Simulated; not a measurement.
Input and command of a calculation (plane waves; scalar-relativistic PAW potentials unless the input names others):

```yaml
crystal:
  lattice:
    - [4.2535896556, 0.0, 0.0]
    - [0.0, 4.2535896556, 0.0]
    - [0.0, 0.0, 4.2535896556]
  atoms:
    - { symbol: Mg, position: [0.0, 0.5, 0.5] }
    - { symbol: Mg, position: [0.5, 0.0, 0.5] }
    - { symbol: Mg, position: [0.5, 0.5, 0.0] }
    - { symbol: Mg, position: [0.0, 0.0, 0.0] }
    - { symbol: O, position: [0.5, 0.5, 0.5] }
    - { symbol: O, position: [0.0, 0.0, 0.5] }
    - { symbol: O, position: [0.0, 0.5, 0.0] }
    - { symbol: O, position: [0.5, 0.0, 0.0] }
basis:
  ecutwfc: 420
  xc_grid: 2
kpoints:
  mp_grid: { grid: [3, 3, 3], shift: [0.0, 0.0, 0.0] }
hamiltonian:
  xc: pbe
scf:
  occupations: { method: gaussian, width: 0.01 }
  mixing: { algorithm: broyden, beta: 1.0, ndim: 1, preconditioner: none }
  max_iter: 100
output:
  forces: true
  eigenvalues: true
  stress: true
```

```bash
dft run input.yaml --threads 4 --pin off --max-ram 10240MiB --backend cpu --events-out ev --progress --plain --runs-dir out
```

Abridged log:
```
Pseudopotentials: kind: paw
Pseudopotential: Mg, paw, valence charge 10, recommended cutoff 420 eV (normal)
Pseudopotential: O, paw, valence charge 6, recommended cutoff 420 eV (normal)
Functional definition: PBE
Crystal: 8 atoms, lattice volume = 76.960 Å³
Basis set: ecut = 420 eV, 1503 PW (Γ), exchange–correlation on 60×60×60 points (8 copies of the dense FFT grid, shifted against one another)
Bands: 40, of which v1, the nominal top of the filled ones, is band 32 counted from 1 (31 counted from 0)
Symmetry: 192 space group operations
Space group: Fm-3m (ITA 225), of the structure as read, at distance tolerance 4.3e-5 Å
k-points: 4 of 27
Initial density: superposition of atomic densities (neutral atoms: chi_scale 0, normalization atom), corrected by the library's trained network
Initial wavefunctions: pseudopotential atomic-orbital guess
Functional: x = pbe(κ = 0.804, μ = 0.21951497), c = pbe(β = 0.06672455)
SCF iter   1: F=—  HF=-9976.552322 eV  |F-HF|=—  |Δ(HF+E_count)|=         —  Δρ=5.59e-4  dr2=5.92e-5  ethr=1.77e-3  ⟨swp⟩=6.0  Hψ=656  notcnv=0
SCF iter   2: F=—  HF=-9976.552444 eV  |F-HF|=—  |Δ(HF+E_count)|=   1.22e-4  Δρ=5.37e-4  dr2=1.69e-4  ethr=9.26e-8  ⟨swp⟩=2.8  Hψ=363  notcnv=0  defer=8  κ⁻¹=1.0e0(r=1)
SCF iter   3: F=—  HF=-9976.552395 eV  |F-HF|=—  |Δ(HF+E_count)|=   4.89e-5  Δρ=4.53e-5  dr2=7.18e-7  ethr=9.26e-8  ⟨swp⟩=2.0  Hψ=216  notcnv=0  defer=8  κ⁻¹=1.0e0(r=1)
SCF iter   4: F=-9976.552395 eV  HF=-9976.552395 eV  |F-HF|=9.69e-8  |Δ(HF+E_count)|=   1.46e-7  Δρ=1.26e-5  dr2=4.69e-8  ethr=1.56e-10  ⟨swp⟩=6.0  Hψ=656  notcnv=0
automatic band count: iteration 4 solves 39 bands in place of 40: the levels show a gap, and the empty bands left out lie too high to hold charge; the band table lists the bands solved (type scf.n_extra_bands for more)
SCF 1 converged in 4 iterations: F = -9976.552395 eV  dr2 = 4.69e-8
SCF converged after 4 iterations
Stability not checked: this state was not tested for a lower state beside it, because the mixer in use, unlike msr1, does not test its closes by its own steps (another_mixer; see scf.mixing.algorithm and scf.lower_state_search)
Free energy (F): -9976.552395 eV
Harris-Foulkes:  -9976.552395 eV  (|F-HF|=9.69e-8)
Internal energy: -9976.552395 eV  (E = F + TS)
E sigma→0 (E₀):  -9976.552395 eV
Fermi energy:    10.007616 eV
--- Forces (eV/Å), atoms counted from 1 ---
  atom   1  Mg     0.00000000     0.00000000     0.00000000
  atom   2  Mg     0.00000000     0.00000000     0.00000000
  atom   3  Mg     0.00000000     0.00000000     0.00000000
  atom   4  Mg     0.00000000     0.00000000     0.00000000
  atom   5  O      0.00000000     0.00000000     0.00000000
  atom   6  O      0.00000000     0.00000000     0.00000000
  atom   7  O      0.00000000     0.00000000     0.00000000
  atom   8  O      0.00000000     0.00000000     0.00000000
--- Stress (GPa, compression-positive) ---
        0.020836       0.000000       0.000000
        0.000000       0.020836       0.000000
        0.000000       0.000000       0.020836
  P = ⅓ Tr σ = 0.0208 GPa (0.208 kbar)
```

One setting here is unusual or wrong in general: mixing far too strong (scf.mixing: not typed → {"algorithm": "broyden", "beta": 1.0, "ndim": 1, "preconditioner": "none"}). For this cell it did little harm to the result: the run converged in 4 SCF iterations (reference: 6) with an energy at zero smearing within 0.01 meV/atom of the reference's, pressure 0.02 GPa, largest force 0.000 eV/Å, gap on the mesh 4.46 eV. A reference run from the same start on usual settings converged with pressure 0.02 GPa, largest force 0.000 eV/Å, gap on the mesh 4.46 eV.

Time: 0.83 s on 4 threads of Intel(R) Xeon(R) Processor @ 2.50GHz (Skylake/Cascade Lake), on a shared host, peak memory 0.32 GiB.